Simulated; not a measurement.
Write the native input for the program that does the following.

* Task: relaxation of cell and atoms
* Functional: PBEsol
* Potentials or basis: built-in PAW
* Cutoff: 420 eV (not typed: the program's choice for these potentials)
* k mesh: 7 × 7 × 7
* Occupations: fermi-dirac, width 0.05 eV
* Spin: no spin polarisation
* Target pressure (GPa): 0

The system is CuF2.

```
Cu F
1.0
     3.74701    0.00000    0.00000
     0.00000    3.74701    0.00000
     0.00000    0.00000    3.60731
Cu F
1 2
Direct
  0.00000 0.00000 0.00000
  0.00000 0.50000 0.00000
  0.50000 0.00000 0.00000
```

The cell comes from a database or a generator and needn't be the stable form of this composition.

One way to write it, as run:

input.yaml

```yaml
crystal:
  lattice:
    - [3.747011, 0.0, 0.0]
    - [0.0, 3.747011, 0.0]
    - [0.0, 0.0, 3.607305]
  atoms:
    - { symbol: Cu, position: [0.0, 0.0, 0.0] }
    - { symbol: F, position: [0.0, 0.5, 0.0] }
    - { symbol: F, position: [0.5, 0.0, 0.0] }
hamiltonian:
  xc: pbesol
  pseudopotentials: { kind: paw }
kpoints:
  mp_grid: { grid: [7, 7, 7] }
scf:
  occupations: { method: fermi_dirac, width: 0.05 }
output:
  forces: true
  stress: true
  eigenvalues: true
  write_density: true
  write_potential: true
  elf: true
  volumetric_format: npy
relax:
  f_tol: 0.01
  max_steps: 40
  cell: { stress_tol: 0.05 }
```

Potentials or basis: built-in PAW.

The run is started by

```sh
$ dft run input.yaml --threads 2 --pin off --max-ram 5632MiB --backend cpu --events-out ev --progress --plain --runs-dir out
```

Results of the run:

```
Relaxed volume                         : 16.01 Å³/atom
Relaxed cell                           : a = 3.693 Å, b = 3.693 Å, c = 3.522 Å, α = 90.00°, β = 90.00°, γ = 90.00°
Space group after relaxing (to 0.05 Å) : P4/mmm (No. 123)
Energy gained by relaxing              : 7.3 meV/atom
Ionic steps                            : 20
Pressure after relaxing                : 0.0 GPa
Band gap on the k mesh                 : none (metal or under the smearing width)
```

Caveat: the plane-wave basis is chosen anew once the cell has moved, so the energies of steps on either side of that aren't comparable; the pressure holds a Pulay correction of +0.6 GPa for the finite cutoff; an odd number of electrons without spin polarisation forces a metal; a magnetic or distorted state may lie lower; the run has no spin polarisation; semilocal functionals often make such compounds metallic where correlation or magnetic order opens a gap, which also shifts bond lengths; the PAW data sets come from PBE, with cores solved anew for the run's functional, which leaves a small shift of forces and pressure.

It used 100 s of CPU time on 2 threads of Intel(R) Xeon(R) Processor @ 2.50GHz (Skylake/Cascade Lake), with other jobs on the host, which was overloaded at the time.
